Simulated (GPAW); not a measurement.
TiAs:

```
As Ti
1.0
     3.68019    0.00000    0.00000
    -1.84009    3.18714    0.00000
     0.00000    0.00000    6.02367
As Ti
2 2
Direct
  0.33333 0.66667 0.25000
  0.66667 0.33333 0.75000
  0.00000 0.00000 0.00000
  0.00000 0.00000 0.50000
```

The cell is a database's computed one.

Base run:

| Quantity | Value |
| --- | --- |
| Program | GPAW 26.7.0 |
| Functional | LDA |
| Potentials or basis | the program's PAW data sets (release 1.2.1) made for this functional |
| Cutoff | 600 eV |
| Basis | pw |
| k mesh | 7 × 7 × 4 |
| Occupations | fermi-dirac, width 0.05 eV |
| Spin | no spin polarisation |

Its results: pressure -6.8 GPa.

Question: The run is repeated on the same cell with these changes: cutoff from 600 eV to 450 eV; hubbard terms from none to Ti d U = 7 eV. What comes out?

Answer: Pressure 1.3 GPa.

Caveats: the cutoff is short for stress and forces, so pressures can be off by a GPa or more (some runs); U without spin polarisation on a metal has little footing (some runs); the U is typed as a test and isn't derived for this compound (some runs).

Not every run made on this cell is shown here.

Wall-clock times with 4 atoms in the input: LDA+U single point, 74 s on one thread of Intel Xeon Platinum 8259CL (Skylake/Cascade Lake); LDA band structure, 96 s on one thread of Arm Neoverse V2. This isn't a like-for-like benchmark. The hosts were shared with other jobs, which can slow a run.
